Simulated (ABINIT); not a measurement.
# SiC (Moissanite 3C) (F-43m) in ABINIT: a series of runs

One crystal, SiC (Moissanite 3C), is run at these levels: PBE, HSE06; tasks: single point.

All numbers are computed with ABINIT 10.8.3 (patched build); they aren't measurements. Logs are shortened: lines on timing, memory, paths and dates and some standing lists are left out, and cuts for length are marked. The log counts tension as positive stress, the text compression.

**1. The crystal as given**

It takes space group F-43m (No. 216, cubic). The conventional cell has a = 4.358 Å, b = 4.358 Å, c = 4.358 Å, α = 90.00°, β = 90.00°, γ = 90.00°. Around Si (site symmetry -43m) lie 4 C at 1.89 Å. Around C (site symmetry -43m) lie 4 Si at 1.89 Å.

**2. Single point, PBE**

run.abi reads:

```
pp_dirpath "./"
pseudos "Si_ONCV_PBE-1.2.upf, C_ONCV_PBE-1.2.upf"

acell 3*1.0
rprim
     0.0000000000     4.1177132256     4.1177132256
     4.1177132256     0.0000000000     4.1177132256
     4.1177132256     4.1177132256     0.0000000000
ntypat 2
znucl 14 6
natom 2
typat 1 2
xred
     0.0000000000     0.0000000000     0.0000000000
     0.7500000000     0.7500000000     0.7500000000

ecut 30.0

kptopt 1
ngkpt 8 8 8
nshiftk 1
shiftk 0.0 0.0 0.0

ixc 11

nband 6
occopt 1

nstep 100
tolvrs 1.0e-10
diemac 6.0

iomode 3
prtwf 0
prtden 0
prteig 0
prtebands 0
enunit 1
```

Potentials or basis: SG15 NC PBE v1.2.

Run with:

```console
mpirun --bind-to none -np 8 abinit run.abi > log 2>&1
```

run.abo:

```text
.Version 10.8.3 of ABINIT
 Symmetries : space group F-4 3 m (#216); Bravais cF (face-center cubic)
================================================================================
 Values of the parameters that define the memory need of the present run
     intxc =       0    ionmov =       0      iscf =       7    lmnmax =       4
     lnmax =       4     mgfft =      30  mpssoang =       2    mqgrid =    3001
     natom =       2  nloc_mem =       1    nspden =       1   nspinor =       1
    nsppol =       1      nsym =      24    n1xccc =       0    ntypat =       2
    occopt =       1   xclevel =       2
       mpw =        1108          nfft =       27000          nkpt =          29
================================================================================
================================================================================

--------------------------------------------------------------------------------
------------- Echo of variables that govern the present computation ------------
--------------------------------------------------------------------------------
 -outvars: echo values of preprocessed input variables --------
            acell      1.0000000000E+00  1.0000000000E+00  1.0000000000E+00 Bohr
              amu      2.80855000E+01  1.20110000E+01
           diemac      6.00000000E+00
             ecut      3.00000000E+01 Hartree
           enunit           1
              ixc          11
         kptrlatt        8    0    0      0    8    0      0    0    8
          kptrlen      4.65866071E+01
            natom           2
            nband           6
            ngfft          30      30      30
             nkpt          29
            nstep         100
             nsym          24
           ntypat           2
           prtden           0
        prtebands           0
           prteig           0
            prtwf           0
            rprim      0.0000000000E+00  4.1177132256E+00  4.1177132256E+00
                       4.1177132256E+00  0.0000000000E+00  4.1177132256E+00
                       4.1177132256E+00  4.1177132256E+00  0.0000000000E+00
          spgroup         216
           tolvrs      1.00000000E-10
            typat      1  2
           xangst      0.0000000000E+00  0.0000000000E+00  0.0000000000E+00
                       3.2684999978E+00  3.2684999978E+00  3.2684999978E+00
            xcart      0.0000000000E+00  0.0000000000E+00  0.0000000000E+00
                       6.1765698384E+00  6.1765698384E+00  6.1765698384E+00
             xred      0.0000000000E+00  0.0000000000E+00  0.0000000000E+00
                       7.5000000000E-01  7.5000000000E-01  7.5000000000E-01
            znucl       14.00000    6.00000

================================================================================

 chkinp: Checking input parameters for consistency.

================================================================================
== DATASET  1 ==================================================================

--- !DatasetInfo
iteration_state: {dtset: 1, }
dimensions: {natom: 2, nkpt: 29, mband: 6, nsppol: 1, nspinor: 1, nspden: 1, mpw: 1108, }
cutoff_energies: {ecut:  30.0, pawecutdg:  -1.0, }
electrons: {nelect:   8.00000000E+00, charge:   0.00000000E+00, occopt:   1.00000000E+00, tsmear:   1.00000000E-02, }
meta: {optdriver: 0, ionmov: 0, optcell: 0, iscf: 7, paral_kgb: 0, }
...

 Exchange-correlation functional for the present dataset will be:
  GGA: Perdew-Burke-Ernzerhof functional - ixc=11
  J.P.Perdew, K.Burke, M.Ernzerhof, PRL 77, 3865 (1996)

 Real(R)+Recip(G) space primitive vectors, cartesian coordinates (Bohr,Bohr^-1):
 R(1)=  0.0000000  4.1177132  4.1177132  G(1)= -0.1214266  0.1214266  0.1214266
 R(2)=  4.1177132  0.0000000  4.1177132  G(2)=  0.1214266 -0.1214266  0.1214266
 R(3)=  4.1177132  4.1177132  0.0000000  G(3)=  0.1214266  0.1214266 -0.1214266
 Unit cell volume ucvol=  1.3963629E+02 bohr^3
 Angles (23,13,12)=  6.00000000E+01  6.00000000E+01  6.00000000E+01 degrees

 getcut: wavevector=  0.0000  0.0000  0.0000  ngfft=  30  30  30
         ecut(hartree)=     30.000   => boxcut(ratio)=   2.09173

--- Pseudopotential description ------------------------------------------------
- pspini: atom type   1  psp file is ./Si_ONCV_PBE-1.2.upf
12 -101130 1 -1 602                           pspcod,pspxc,lmax,lloc,mmax
     nproj     2     2

- pspini: atom type   2  psp file is ./C_ONCV_PBE-1.2.upf
12 -101130 1 -1 602                           pspcod,pspxc,lmax,lloc,mmax
     nproj     2     2

  -1.74889687E+01                                ecore*ucvol(ha*bohr**3)
--------------------------------------------------------------------------------

================================================================================

--- !BeginCycle
iteration_state: {dtset: 1, }
solver: {iscf: 7, nstep: 100, nline: 4, wfoptalg: 0, }
tolerances: {tolvrs: 1.00E-10, }
...

     iter   Etot(hartree)      deltaE(h)  residm     vres2
 ETOT  1  -9.5654572842109    -9.565E+00 1.333E-01 2.790E+02
 ETOT  2  -9.6091947301670    -4.374E-02 8.336E-03 1.493E+02
 ETOT  3  -9.6570128576283    -4.782E-02 2.899E-03 1.157E-01
 ETOT  4  -9.6570726458793    -5.979E-05 6.023E-03 4.323E-03
 ETOT  5  -9.6570730561623    -4.103E-07 1.308E-03 1.292E-04
 ETOT  6  -9.6570730708221    -1.466E-08 1.561E-03 1.059E-06
 ETOT  7  -9.6570730708814    -5.936E-11 2.559E-04 7.107E-09
 ETOT  8  -9.6570730708820    -5.631E-13 1.072E-03 1.256E-10
 ETOT  9  -9.6570730708821    -4.619E-14 1.282E-04 7.783E-13

 At SCF step    9       vres2   =  7.78E-13 < tolvrs=  1.00E-10 =>converged.

 Cartesian components of stress tensor (hartree/bohr^3)
  sigma(1 1)= -7.51825352E-05  sigma(3 2)=  0.00000000E+00
  sigma(2 2)= -7.51825352E-05  sigma(3 1)=  0.00000000E+00
  sigma(3 3)= -7.51825352E-05  sigma(2 1)=  0.00000000E+00

--- !ResultsGS
iteration_state: {dtset: 1, }
comment   : Summary of ground state results
lattice_vectors:
- [  0.0000000,   4.1177132,   4.1177132, ]
- [  4.1177132,   0.0000000,   4.1177132, ]
- [  4.1177132,   4.1177132,   0.0000000, ]
lattice_lengths: [   5.82333,    5.82333,    5.82333, ]
lattice_angles: [ 60.000,  60.000,  60.000, ] # degrees, (23, 13, 12)
lattice_volume:   1.3963629E+02
convergence: {deltae: -4.619E-14, res2:  7.783E-13, residm:  1.282E-04, diffor: null, }
etotal    :  -9.65707307E+00
entropy   :   0.00000000E+00
fermie    :   3.63152203E-01
cartesian_stress_tensor: # hartree/bohr^3
- [ -7.51825352E-05,   0.00000000E+00,   0.00000000E+00, ]
- [  0.00000000E+00,  -7.51825352E-05,   0.00000000E+00, ]
- [  0.00000000E+00,   0.00000000E+00,  -7.51825352E-05, ]
pressure_GPa:   2.2119E+00
xred      :
- [  0.0000E+00,   0.0000E+00,   0.0000E+00, Si]
- [  7.5000E-01,   7.5000E-01,   7.5000E-01,  C]
cartesian_forces: # hartree/bohr
- [ -0.00000000E+00,  -0.00000000E+00,  -0.00000000E+00, ]
- [ -0.00000000E+00,  -0.00000000E+00,  -0.00000000E+00, ]
force_length_stats: {min:   0.00000000E+00, max:   0.00000000E+00, mean:   0.00000000E+00, }
...

 Integrated electronic density in atomic spheres:
 ------------------------------------------------
 Atom  Sphere_radius  Integrated_density
    1        2.00000          1.96743708
    2        2.00000          4.25653148
================================================================================

 ----iterations are completed or convergence reached----

 Mean square residual over all n,k,spin=   80.095E-08; max=  12.825E-05
 reduced coordinates (array xred) for    2 atoms
       0.000000000000      0.000000000000      0.000000000000
       0.750000000000      0.750000000000      0.750000000000
 rms dE/dt=  0.0000E+00; max dE/dt=  0.0000E+00; dE/dt below (all hartree)
    1       0.000000000000      0.000000000000      0.000000000000
    2       0.000000000000      0.000000000000      0.000000000000

 cartesian coordinates (angstrom) at end:
    1      0.00000000000000     0.00000000000000     0.00000000000000
    2      3.26849999781472     3.26849999781472     3.26849999781472

 cartesian forces (hartree/bohr) at end:
    1     -0.00000000000000    -0.00000000000000    -0.00000000000000
    2     -0.00000000000000    -0.00000000000000    -0.00000000000000
 frms,max,avg= 0.0000000E+00 0.0000000E+00   0.000E+00  0.000E+00  0.000E+00 h/b

 cartesian forces (eV/Angstrom) at end:
    1     -0.00000000000000    -0.00000000000000    -0.00000000000000
    2     -0.00000000000000    -0.00000000000000    -0.00000000000000
 frms,max,avg= 0.0000000E+00 0.0000000E+00   0.000E+00  0.000E+00  0.000E+00 e/A
 length scales=  1.000000000000  1.000000000000  1.000000000000 bohr
              =  0.529177210544  0.529177210544  0.529177210544 angstroms
 Fermi (or HOMO) energy (eV) =   9.88187   Average Vxc (eV)= -10.92532
 Eigenvalues (   eV  ) for nkpt=  29  k points:
 kpt#   1, nband=  6, wtk=  0.00195, kpt=  0.0000  0.0000  0.0000 (reduced coord)
  -5.48450    9.88187    9.88187    9.88187   16.12804   17.24765
 prteigrs : prtvol=0 or 1, do not print more k-points.

--- !EnergyTerms
iteration_state     : {dtset: 1, }
comment             : Components of total free energy in Hartree
kinetic             :  5.88248217126042E+00
hartree             :  1.16993315306762E+00
xc                  : -3.04643958390449E+00
Ewald energy        : -1.04656108845111E+01
psp_core            : -1.25246590989378E-01
local_psp           : -4.08564081328522E+00
non_local_psp       :  1.01344947748008E+00
total_energy        : -9.65707307088206E+00
total_energy_eV     : -2.62782345337433E+02
band_energy         :  1.18102011607959E+00
...

 Cartesian components of stress tensor (hartree/bohr^3)
  sigma(1 1)= -7.51825352E-05  sigma(3 2)=  0.00000000E+00
  sigma(2 2)= -7.51825352E-05  sigma(3 1)=  0.00000000E+00
  sigma(3 3)= -7.51825352E-05  sigma(2 1)=  0.00000000E+00

-Cartesian components of stress tensor (GPa)         [Pressure=  2.2119E+00 GPa]
- sigma(1 1)= -2.21194655E+00  sigma(3 2)=  0.00000000E+00
- sigma(2 2)= -2.21194655E+00  sigma(3 1)=  0.00000000E+00
- sigma(3 3)= -2.21194655E+00  sigma(2 1)=  0.00000000E+00

== END DATASET(S) ==============================================================
================================================================================

 -outvars: echo values of variables after computation  --------
            acell      1.0000000000E+00  1.0000000000E+00  1.0000000000E+00 Bohr
           etotal     -9.6570730709E+00
            fcart     -0.0000000000E+00 -0.0000000000E+00 -0.0000000000E+00
                      -0.0000000000E+00 -0.0000000000E+00 -0.0000000000E+00
            rprim      0.0000000000E+00  4.1177132256E+00  4.1177132256E+00
                       4.1177132256E+00  0.0000000000E+00  4.1177132256E+00
                       4.1177132256E+00  4.1177132256E+00  0.0000000000E+00
           strten     -7.5182535151E-05 -7.5182535151E-05 -7.5182535151E-05
                       0.0000000000E+00  0.0000000000E+00  0.0000000000E+00
           xangst      0.0000000000E+00  0.0000000000E+00  0.0000000000E+00
                       3.2684999978E+00  3.2684999978E+00  3.2684999978E+00
             xred      0.0000000000E+00  0.0000000000E+00  0.0000000000E+00
                       7.5000000000E-01  7.5000000000E-01  7.5000000000E-01
 Calculation completed.
```

Wall time 1.3 s (8 MPI ranks of Arm Neoverse V2, shared host); peak memory 0.48 GiB.

What came out:

```yaml
Free_energy: -262.7823 eV
Band_gap_on_the_k_mesh: 1.38 eV, indirect (least direct gap 4.53 eV)
Valence_electrons_inside_the_program's_atomic_spheres: Si 1.97; C 4.26
```

Levels at points of the mesh, in eV from the valence-band top:
```tsv
k point	band 2	band 3	band 4	band 5	band 6
(0.00, 0.00, 0.00)	0.00	0.00	0.00	6.25	7.37
(0.50, 0.00, 0.00)	-8.50	-1.04	-1.04	5.45	7.26
(0.50, 0.50, 0.00)	-7.77	-3.15	-3.15	1.38	4.34
```

Caveat: the cutoff is too short for stress, so the log's stress isn't used. PBE gaps usually lie below the measured ones, often by a third to a half.

**3. Single point, HSE06**

Edit run.abi of step 2 so:

```diff
@@ -23,3 +23,3 @@
 
-ixc 11
+ixc -428
 
@@ -28,5 +28,5 @@
 
-nstep 100
-tolvrs 1.0e-10
+nstep 60
 diemac 6.0
+toldfe 1.0e-7
```

Potentials or basis: SG15 NC PBE v1.2.

Run with:

```console
mpirun --bind-to none -np 8 abinit run.abi > log 2>&1
```

run.abo:

```text
.Version 10.8.3 of ABINIT
 Symmetries : space group F-4 3 m (#216); Bravais cF (face-center cubic)
================================================================================
 Values of the parameters that define the memory need of the present run
     intxc =       0    ionmov =       0      iscf =       7    lmnmax =       4
     lnmax =       4     mgfft =      30  mpssoang =       2    mqgrid =    3001
     natom =       2  nloc_mem =       1    nspden =       1   nspinor =       1
    nsppol =       1      nsym =      24    n1xccc =       0    ntypat =       2
    occopt =       1   xclevel =       2
       mpw =        1108          nfft =       27000          nkpt =          29
================================================================================
================================================================================

--------------------------------------------------------------------------------
------------- Echo of variables that govern the present computation ------------
[... 199 lines left out ...]
- sigma(3 3)=  1.29581787E+00  sigma(2 1)=  0.00000000E+00

== END DATASET(S) ==============================================================
================================================================================

 -outvars: echo values of variables after computation  --------
            acell      1.0000000000E+00  1.0000000000E+00  1.0000000000E+00 Bohr
           etotal     -9.6571258581E+00
            fcart     -0.0000000000E+00 -0.0000000000E+00 -0.0000000000E+00
                      -0.0000000000E+00 -0.0000000000E+00 -0.0000000000E+00
            rprim      0.0000000000E+00  4.1177132256E+00  4.1177132256E+00
                       4.1177132256E+00  0.0000000000E+00  4.1177132256E+00
                       4.1177132256E+00  4.1177132256E+00  0.0000000000E+00
           strten      4.4043954336E-05  4.4043954336E-05  4.4043954336E-05
                       0.0000000000E+00  0.0000000000E+00  0.0000000000E+00
           xangst      0.0000000000E+00  0.0000000000E+00  0.0000000000E+00
                       3.2684999978E+00  3.2684999978E+00  3.2684999978E+00
             xred      0.0000000000E+00  0.0000000000E+00  0.0000000000E+00
                       7.5000000000E-01  7.5000000000E-01  7.5000000000E-01
 Calculation completed.
```

Wall time 14 min (8 MPI ranks of Arm Neoverse V2, shared host); peak memory 0.88 GiB.

What came out:

```
Free energy                                           : -262.7838 eV
Band gap on the k mesh                                : 2.32 eV, indirect (least direct gap 5.78 eV)
Valence electrons inside the program's atomic spheres : Si 1.96; C 4.27
```

Levels at points of the mesh, in eV from the valence-band top:
```
           k point  band 2  band 3  band 4  band 5  band 6
(0.00, 0.00, 0.00)    0.00    0.00    0.00    7.58    8.61
(0.50, 0.00, 0.00)   -9.28   -1.15   -1.15    6.66    8.51
(0.50, 0.50, 0.00)   -8.48   -3.46   -3.46    2.32    5.42
```

Caveat: the cutoff is too short for stress, so the log's stress isn't used; Libxc's HSE differs a little from that of other programs; the potentials were made for another functional, which shifts forces and pressure.
